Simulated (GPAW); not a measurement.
A run of GPAW 26.7.0 is set up as follows.

run.py

```python
from ase import Atoms
from ase.dft.bandgap import bandgap
from ase.io import write
from ase.units import GPa
from gpaw import GPAW, PW, setup_paths

setup_paths.insert(0, '.')

atoms = Atoms(['Pt', 'Ni', 'Ni', 'Ni'],
              cell=[[3.62456679, 0.0, 0.0],
                    [0.0, 3.62456679, 0.0],
                    [0.0, 0.0, 3.62456679]],
              scaled_positions=[[0.0, 0.0, 0.0],
                                [0.5, 0.5, 0.0],
                                [0.0, 0.5, 0.5],
                                [0.5, 0.0, 0.5]],
              pbc=True)
atoms.set_initial_magnetic_moments([0.0, 2.5, 2.5, 2.5])

calc = GPAW(mode=PW(600),
            xc='PBEsol',
            kpts={'size': (7, 7, 7), 'gamma': True},
            occupations={'name': 'fermi-dirac', 'width': 0.05},
            nbands=54,
            convergence={'density': 1e-05, 'energy': 1e-05},
            maxiter=150,
            txt='gpaw.txt')
atoms.calc = calc
energy = atoms.get_potential_energy()
forces = atoms.get_forces()
stress = atoms.get_stress()
calc.write('gs.gpw')
write('result.traj', atoms)
print(f'Energy: {energy:.6f} eV')
print('Forces (eV/A):')
print(forces.round(4))
print('Stress (GPa):', (stress / GPa).round(3))
print('Moments:', calc.get_magnetic_moments().round(3))
print('Fermi level:', round(calc.get_fermi_level(), 4), 'eV')
print(f'Gap: {bandgap(calc)[0]:.4f} eV, direct: {bandgap(calc, direct=True)[0]:.4f} eV')
```

Potentials or basis: PAW data sets generated in the run's folder for this functional, pw.

Run with:

```bash
$ gpaw-setup -f PBEsol Ni Pt
$ OMP_NUM_THREADS=1 python run.py
```

Predict the band gap on the k mesh.

none (metal or under the smearing width).

What does it give for the net moment?

2.07 μB per cell.

What does it give for the pressure?

-3.1 GPa.

Predict the site moments.

Pt +0.29; Ni +0.63 μB.

Caveat: the stock nickel data set gives pressures a few GPa off other programs. Spin-orbit coupling is left out, which matters for the levels of Pt.

The PBEsol single point behind this (4 atoms in its input) took 61 s (wall time) on one thread of Intel Xeon 6975P-C (Granite Rapids). The host was shared with other jobs.
